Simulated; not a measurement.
# How the vibrations of TaC change with volume

All numbers below come from DFT LDA, scalar-relativistic, plane waves, PAW. Cutoff 420 eV, 16×16×16 k-points (Γ-centred), Fermi-Dirac smearing of 0.15 eV. No spin polarisation. Phonons by linear response, acoustic sum rule imposed.

The cell, relaxed at this level:
Space group Fm-3m (No. 225). a = 4.414 Å, b = 4.414 Å, c = 4.414 Å, α = 90.00°, β = 90.00°, γ = 90.00°
| atom | site | symmetry | x | y | z |
| --- | --- | --- | --- | --- | --- |
| Ta | 4a | m-3m | 0.0000 | 0.0000 | 0.0000 |
| C | 4b | m-3m | 0.5000 | 0.0000 | 0.0000 |

In a metal, frequencies depend on the k mesh and the smearing, soft modes most. Spin–orbit coupling is left out, which can shift energies with elements as heavy as these.

Cells at 0.98 and 1.02 times the equilibrium volume were relaxed in shape and atoms as far as symmetry leaves them free; γ = −d ln ν / d ln V, modes matched by rank.

**Question.** Give the optical frequencies at Γ (cm⁻¹) at the three volumes and the mode Grüneisen parameters.

**Answer.**
```csv
0.98 V,V,1.02 V,γ,degeneracy
592,569,547,1.95,3
```

**Question.** What pressures hold the two strained cells, and what bulk modulus follows?

**Answer.** 7.55 GPa at 0.98 V and -6.80 GPa at 1.02 V, so B = −dP/d ln V ≈ 359 GPa.

Cost: 6 runs of about 1.4 core-minutes in all, on Intel Xeon Platinum 8488C (Sapphire Rapids) (shared hosts).